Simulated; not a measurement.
**HfTiB4: how the energy converges with the cutoff**

HfTiB4, P6/mmm, a = 3.084 Å, c = 6.706 Å. The structure is a Materials Project entry; whether it is the stable form wasn't checked. The program: PBE, PAW, cutoff varied, Γ-centred 15×15×6 mesh on 6 atoms, Gaussian smearing 0.10 eV; no spin polarisation. Single points at one geometry, the cutoff alone changed; ΔE is the energy at zero smearing over the run at 850 eV (runs within 0.3 meV/atom of it are left out). The runs up to 380 eV lie under the cutoff recommended for these PAW datasets.

| cutoff (eV) | ΔE (meV/atom) |
| --- | --- |
| 150 | ? |
| 200 | 2214.25 |
| 250 | 444.62 |
| 300 | 70.71 |
| 350 | 12.08 |
| 380 | 5.06 |
| 420 | 1.76 |
| 460 | 0.78 |
| 520 | 0.39 |

Task: Assume ΔE falls exponentially with the cutoff, fit y = ln ΔE against x, the cutoff in eV, to the other rows, and predict the missing value.

Result: y = 7.703, 6.097, 4.259, 2.492, 1.621, 0.565, -0.248, -0.942. Means x = 360.0, y = 2.6934; Σ(Δx)² = 81000, ΣΔxΔy = -2293; the slope is their ratio. y = 12.88 − 0.02831 x, a factor of ten per 81 eV. At 150 eV this gives ΔE = 5616.70 meV/atom. The run gave 10254.37, a ratio of 0.55. Between neighbouring rows the decay runs from a factor of ten per 63 eV to one per 199 eV, so one exponential is only a rough guide. The fast fall gives way to a slow tail, so a fit to low cutoffs promises convergence too early.

Cost: 12 of the runs behind this (PBE single point; inputs of 6 atoms) took 4.2 to 27 s of wall time each (median 9.9 s), on one thread (processor not recorded). The program was a development build.
